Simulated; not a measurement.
The cell is CuCl (started from an entry of an open crystallographic database); cell and atoms were relaxed with r2SCAN. Space group P6_3mc (No. 186), hexagonal; a = 3.764 Å, c = 6.267 Å in the conventional setting, 19.22 Å³ an atom. Around Cu lie 4 Cl at 2.30–2.33 Å; around Cl lie 4 Cu at 2.30–2.33 Å.

```yaml
crystal:
  lattice:
    - [3.76368, 0.00000, 0.00000]
    - [-1.88184, 3.25944, 0.00000]
    - [0.00000, 0.00000, 6.26716]
  atoms:
    - { symbol: Cu, position: [0.33333, 0.66667, 0.00904] }
    - { symbol: Cu, position: [0.66667, 0.33333, 0.50904] }
    - { symbol: Cl, position: [0.33333, 0.66667, 0.37596] }
    - { symbol: Cl, position: [0.66667, 0.33333, 0.87596] }
```

3 runs of the program on this cell differ in the functional (and in the settings that go with it). Levels are in eV from each run's valence top; v1 is the last filled band, c1 the first empty one.

Run A, mean stress 0.0 GPa (compression positive):
```
point     v4     v3     v2     v1    c1    c2
    Γ  -0.64  -0.05   0.00   0.00  1.01  3.35
    M  -1.22  -1.16  -0.66  -0.53  3.88  4.39
    K  -1.10  -0.95  -0.90  -0.90  4.47  5.38
```

Run B, mean stress +1.4 GPa (compression positive):
```
point     v4     v3     v2     v1    c1    c2
    Γ  -0.75  -0.04   0.00   0.00  3.43  5.91
    M  -1.53  -1.51  -0.82  -0.63  6.49  6.85
    K  -1.47  -1.15  -1.15  -1.08  6.79  8.19
```

Run C, mean stress +2.5 GPa (compression positive):
```
point     v4     v3     v2     v1    c1    c2
    Γ  -0.75  -0.04   0.00   0.00  3.17  5.60
    M  -1.52  -1.51  -0.82  -0.63  6.18  6.63
    K  -1.48  -1.15  -1.15  -1.09  6.65  7.82
```

Q: Match the runs to r2SCAN, PBE0, r2SCAN0.

A: A is r2SCAN, B is r2SCAN0, C is PBE0. In order of the gap: r2SCAN 1.01, PBE0 3.17, r2SCAN0 3.43 eV. The stress vanishes for r2SCAN, which relaxed the cell.

No spin polarisation and no zero-point or thermal motion.

The program warns that its thresholds are loose for a hybrid's stress.

The meshes of the hybrids are coarse, so their gaps aren't converged to the digits shown.

Wall time of the runs with 4 atoms in the input: PBE band structure, 23 s; r2SCAN single point, 30 s; PBE relaxation, 64 s; r2SCAN relaxation, 2.8 min; PBE0 single point, 4.3 min; r2SCAN0 single point, 5.8 min. They ran on 2 threads (processor not recorded). Launch command: `dft run input.yaml --threads 2 --pin off --max-ram 2211MiB --backend cpu --events-out ev --progress --plain --runs-dir out`. The times give a sense of scale, and aren't a controlled comparison. The program was a development build.
